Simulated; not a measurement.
The system is Zr2Al4C5.

```
Zr Al C
1.0
     1.66084    0.95889   13.64930
    -1.66084    0.95889   13.64930
     0.00000   -1.91778   13.64930
Zr Al C
2 4 5
Direct
  0.10160 0.10160 0.10160
  0.37020 0.37020 0.37020
  0.54980 0.54980 0.54980
  0.93040 0.93040 0.93040
  0.64800 0.64800 0.64800
  0.82480 0.82480 0.82480
  0.87170 0.87170 0.87170
  0.60070 0.60070 0.60070
  0.46970 0.46970 0.46970
  0.73400 0.73400 0.73400
  0.00000 0.00000 0.00000
```

* Program: an electronic-structure code
* Task: single point
* Functional: PBE
* Potentials or basis: built-in PAW
* Cutoff: 420 eV (not typed: the program's choice for these potentials)
* k mesh: 9 × 9 × 9
* Occupations: fermi-dirac, width 0.05 eV
* Spin: no spin polarisation

On this cell: pressure 4.7 GPa; largest force 1.008 eV/Å; band gap on the k mesh none (metal or under the smearing width).

The same run follows on a disturbed copy (atoms moved at random, drawn with an rms of 0.05 Å):

```
Zr Al C
1.0
     1.66084    0.95889   13.64930
    -1.66084    0.95889   13.64930
     0.00000   -1.91778   13.64930
Zr Al C
2 4 5
Cartesian
  0.0161 -0.0431 4.1667
  0.0040 0.0059 15.1621
  0.0015 0.0304 22.5303
  0.0219 -0.0020 38.1274
  -0.0153 0.0099 26.4592
  -0.0301 -0.0342 33.7681
  0.0429 -0.0152 35.7358
  0.0128 0.0302 24.5817
  -0.0225 0.0019 19.2341
  -0.0011 -0.0196 30.0685
  -0.0065 -0.0295 0.0238
```

Q: What does the disturbed cell give?

A: The energy (extrapolated to zero smearing) moves by +13.3 meV/atom; pressure 5.0 GPa; largest force 2.030 eV/Å; band gap on the k mesh none (metal or under the smearing width).

Forces on the atoms (eV/Å):
```
Zr  -0.217  0.272  0.356
Zr  -0.046 -0.241 -1.257
Al   0.427 -0.632 -0.729
Al  -0.210  0.632 -1.176
Al   0.120 -0.239  2.013
Al   0.120  0.257  0.472
C   -0.496  0.579  0.034
C    0.119 -0.658 -0.064
C    0.141 -0.392 -0.391
C    0.040  0.064  0.735
C    0.003  0.357  0.007
```

Stress tensor (GPa, compression positive):
```
3.22 0.92 0.46
0.92 6.74 0.00
0.46 0.00 4.92
```

Caveats: forces of over 1 eV/Å show positions far from the minimum, so gaps and moduli don't describe the material at rest (some runs).

Time and hardware: of two timed runs behind this (PBE single point; inputs of 11 atoms), the shorter took 9.6 s of wall time and the longer 38 s, on 4 threads of Arm Neoverse V2. Launch command: `dft run input.yaml --threads 4 --pin off --max-ram 11264MiB --backend cpu --events-out ev --progress --plain --runs-dir out`. The hosts were shared with other jobs. The program was a development build.
